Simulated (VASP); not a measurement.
Crystal: NbIr.

```
CELL_PARAMETERS angstrom
2.85035 0.00000 0.00000
0.00000 2.85035 0.00000
0.00000 0.00000 3.86100
ATOMIC_POSITIONS crystal
Ir 0.00000 0.00000 0.00000
Nb 0.50000 0.50000 0.50000
```

```yaml
Program: VASP 6.6.1
Task: relaxation of cell and atoms
Functional: PBE
Potentials_or_basis: VASP PAW PBE potentials, release 64 (Ir, Nb_pv)
Cutoff: 600 eV
k_mesh: 9 × 9 × 7
Occupations: fermi-dirac, width 0.05 eV
Spin: no spin polarisation
```

At the start: pressure 8.7 GPa; volume 15.68 Å³/atom.

**Question.** How do energy, volume and symmetry change on relaxing?

**Answer.** Over 5 steps the energy falls by 13.6 meV/atom and the volume is 16.17 Å³/atom (+3.1 %); space group P4/mmm (No. 123, to 0.05 Å).

The path:
| step | energy change (eV) | largest force (eV/Å) | pressure (GPa) | volume (Å³) |
| --- | --- | --- | --- | --- |
| 1 | 0.0000 | 0.0000 | 8.70 | 31.37 |
| 2 | 0.1711 | 0.0000 | -19.09 | 35.39 |
| 3 | -0.0267 | 0.0000 | -0.38 | 32.40 |
| 4 | -0.0268 | 0.0000 | -0.06 | 32.37 |
| 5 | -0.0271 | 0.0000 | 0.00 | 32.35 |

Final structure:
```xyz
2
Lattice="2.8727 0.0000 0.0000 0.0000 2.8727 0.0000 0.0000 0.0000 3.9200" Properties=species:S:1:pos:R:3 pbc="T T T"
Ir    0.0000    0.0000    0.0000
Nb    1.4364    1.4364    1.9600
```

Time and hardware: the PBE cell relaxation behind this (2 atoms in its input) needed 42 s of wall time on one MPI rank of Intel Xeon 6975P-C (Granite Rapids). Command: `mpirun -np 1 vasp_std > vasp.out`. The host was shared with other jobs.
